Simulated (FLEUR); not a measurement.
SrC2:

```
Sr C
1.0
    -2.05715    2.05715    3.38300
     2.05715   -2.05715    3.38300
     2.05715    2.05715   -3.38300
Sr C
1 2
Direct
  0.00000 0.00000 0.00000
  0.58800 0.58800 0.00000
  0.41200 0.41200 0.00000
```

Base run:

```yaml
Program: FLEUR MaX-R8.1 (later development tree)
Functional: PBEsol
Potentials_or_basis: all-electron
Basis: FLAPW
Kmax: 6.3 1/bohr
k_mesh: 9 × 9 × 9
Occupations: fermi-dirac, width 0.05 eV
Spin: no spin polarisation
```

Its results: band gap on the k mesh 1.85 eV, indirect (least direct gap 2.62 eV).

Question: The run is repeated on the same cell with these changes: functional from PBEsol to r2SCAN. What comes out?

Answer: Band gap on the k mesh 2.29 eV, indirect (least direct gap 3.04 eV).

r2SCAN gives the wider gap, since meta-GGAs in the generalised Kohn-Sham scheme recover part of the derivative discontinuity.

Caveats: the meta-GGA is that of a development version, with a GGA for the radial functions and cores and without core tails (some runs).

A k mesh can miss the band edges.

Not every run made on this cell is shown here.

Wall times with 3 atoms in the input: PBEsol band structure, 9.8 min on 4 MPI ranks of Arm Neoverse V1; r2SCAN band structure, 12 min on 4 MPI ranks of Arm Neoverse V2. The times give a sense of scale, and aren't a controlled comparison. The hosts were shared, so the times are rough.
